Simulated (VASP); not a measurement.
Crystal: FeI2.

```
Fe I
1.0
     4.04000    0.00000    0.00000
    -2.02000    3.49874    0.00000
     0.00000    0.00000    6.75000
Fe I
1 2
Direct
  0.00000 0.00000 0.00000
  0.33333 0.66667 0.25000
  0.66667 0.33333 0.75000
```

Base run:

| Quantity | Value |
| --- | --- |
| Program | VASP 6.6.1 |
| Functional | r2SCAN |
| Potentials or basis | VASP PAW PBE potentials, release 64 (Fe, I) |
| Cutoff | 520 eV |
| k mesh | 5 × 5 × 3 |
| Occupations | gaussian, width 0.05 eV |
| Spin | collinear spin, typed start |
| Starting moments | [4.0, 0.0, 0.0] μB |
| Hubbard terms | Fe d U = 2.5 eV |

Its results: band gap on the k mesh 2.04 eV, indirect (least direct gap 2.22 eV); pressure 0.3 GPa; largest force 0.417 eV/Å.

Task: The run is repeated on the same cell with these changes: spin from collinear spin, typed start to no spin polarisation; further incar settings from ALGO = Normal; EDIFF = 1e-06; NBANDS = 22 to ALGO = Normal; EDIFF = 1e-06; NBANDS = 18. What comes out?

Result: Band gap on the k mesh 2.33 eV, indirect (least direct gap 2.54 eV); pressure -5.0 GPa; largest force 1.373 eV/Å.

Caveats: the PAW data sets were made with another functional, which shifts forces and pressure a little; spin-orbit coupling is left out, which moves the levels of the heavy elements; an odd mesh through Γ misses points on the zone boundary, where band edges often lie; the cell's inner coordinates are idealised or old, which leaves forces on the atoms.

Run times: of two timed runs behind this (r2SCAN+U single point; inputs of 3 atoms), the shorter needed 86 s of wall time and the longer 2.8 min, on one MPI rank of Intel Xeon Platinum 8488C (Sapphire Rapids). Launch command: `mpirun -np 1 vasp_std > vasp.out`. The hosts were shared, so the times are rough.
